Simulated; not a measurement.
# VO2 — electric field gradients

The cell is an entry of the Crystallography Open Database (COD) whose atoms were relaxed with PBE, the cell held.

Space group Pnma (No. 62); a = 9.3900, b = 2.9300, c = 4.8900 Å.

| site | Wyckoff | site symmetry | x | y | z |
| --- | --- | --- | --- | --- | --- |
| V | 4c | .m. | 0.1391 | 0.2500 | 0.0768 |
| O5 | 4c | .m. | 0.7703 | 0.2500 | 0.1440 |
| O9 | 4c | .m. | 0.9690 | 0.2500 | 0.7987 |

One atom of each set is listed.

Computed with an electronic-structure code: DFT, r2SCAN, plane waves and PAW, scalar-relativistic, collinear spin, 500 eV cutoff, Γ-centred 4×12×8 k-points, Fermi–Dirac smearing 0.05 eV. Start moments as typed (μB): 1 on each V, none on the rest.

V_zz is the principal component of the electric field gradient with the largest magnitude, η = (V_xx − V_yy)/V_zz and C_Q = eQV_zz/h.

⁵¹V: I = 7/2, Q = -52.00 mb; ¹⁷O: I = 5/2, Q = -25.58 mb. Q values from Pyykkö, Mol. Phys. 116, 1328 (2018).

```csv
site,atoms,first shell,V_zz (10²¹ V/m²),η,C_Q (MHz)
V,4,6 O at 1.84–2.10 Å,4.20,0.01,-5.28
O5,4,3 V at 1.84–2.01 Å,-2.15,0.11,1.33
O9,4,3 V at 1.88–2.10 Å,-1.86,0.61,1.15
```

At O5 V_zz stands upright on the plane through its three neighbours (within 8°).

At this cell the r2SCAN pressure is -8 GPa (principal stresses up to 13 GPa in size), so with r2SCAN the cell would shrink if it were relaxed. The entry's cell may itself be off. The largest force is 0.3 eV/Å, so the atoms aren't at the calculated equilibrium and relaxing them would move these values. The program didn't check the stability of this electronic state in full, so a lower one may lie near. With no gap above 0.1 eV, as in a metal, the gradients converge slowly in k; expect changes of a tenth or more on a denser mesh. Semilocal functionals can leave a metal where correlation in the d or f shell opens a gap in the real compound, and that would change the values at and beside V. All moments are parallel here, as the start or the cell imposes; many such compounds order antiparallel, where fields and spin densities carried over to other atoms largely cancel. The magnetic order is the one that the run reached from its start moments, not necessarily the measured one.

Timing: the run behind this (12 atoms in its input) took 2.6 min (wall time) on 4 threads of Arm Neoverse V1, with a peak memory of 1.9 GiB. The command was `dft run input.yaml --threads 4 --pin off --max-ram 8192MiB --backend cpu --events-out ev --progress --plain --runs-dir out`. The host was shared, so the time is rough. The program was a development build.
